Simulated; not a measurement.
C on a P site in GaP

These are results of DFT LDA, scalar-relativistic, plane waves, PAW, not measurements. Settings: 420 eV cutoff, 2×2×2 k-mesh, shifted by half a step, Gaussian smearing of 0.01 eV, collinear spin in charge 0 alone.

Host crystal, relaxed:

```
Ga P
1.0
     0.00000    2.69566    2.69566
     2.69566    0.00000    2.69566
     2.69566    2.69566    0.00000
Ga P
1 1
Cartesian
  0.0000 0.0000 0.0000
  4.0435 4.0435 4.0435
```

Supercell of 32 atoms, rows in host cell vectors: 1 1 -3; -3 1 1; 1 1 1. Atoms relax at the host's cell from a start displaced at random by 0.06 Å near the defect, so other minima may exist. The cell is small, so energies carry finite-size errors of tenths of an eV. The host's Kohn–Sham gap is 1.38 eV. Charged cells are corrected for image charges with the computed static dielectric tensor (mean 12.5) and aligned with the host's potential at far atoms (alignment terms reach 0.15 eV; the program doubts the alignment in some charges, where it is up to 0.15 eV). No band-filling term is added, and the Fermi level counts from the host's valence band top.

Defect: C on a P site at (0.750, 0.750, 0.750) of the host cell.

(1) Does the neutral defect carry a moment, and how do its surroundings relax?

(2) Charges 0, -1 were computed. Which is stable where in the gap?

## Answers

(1) It changes the cell's moment by 1.00 μB. The nearest neighbours before are 4 Ga at 2.33 Å; after relaxation the atoms near the site are 2 Ga at 2.00 Å, 2 Ga at 2.01 Å; the largest move is 0.33 Å.

(2) Among the charges computed the stable one is -1 at the valence band top and stays so across the gap. In charge 0 the extra carrier would gain by moving to a band edge of the host, so it isn't bound in the gap. In charge 0 the cell has partly filled bands: a level of the defect may be part filled, the carrier may sit in the host's bands, or levels may cross between the k points, so transitions that involve it are doubtful. Levels between neighbouring charges: (0/-1) -0.43 eV.

Cost: 3 runs of about 38 core-minutes in all, on Intel Xeon Processor @ 2.70GHz (shared hosts).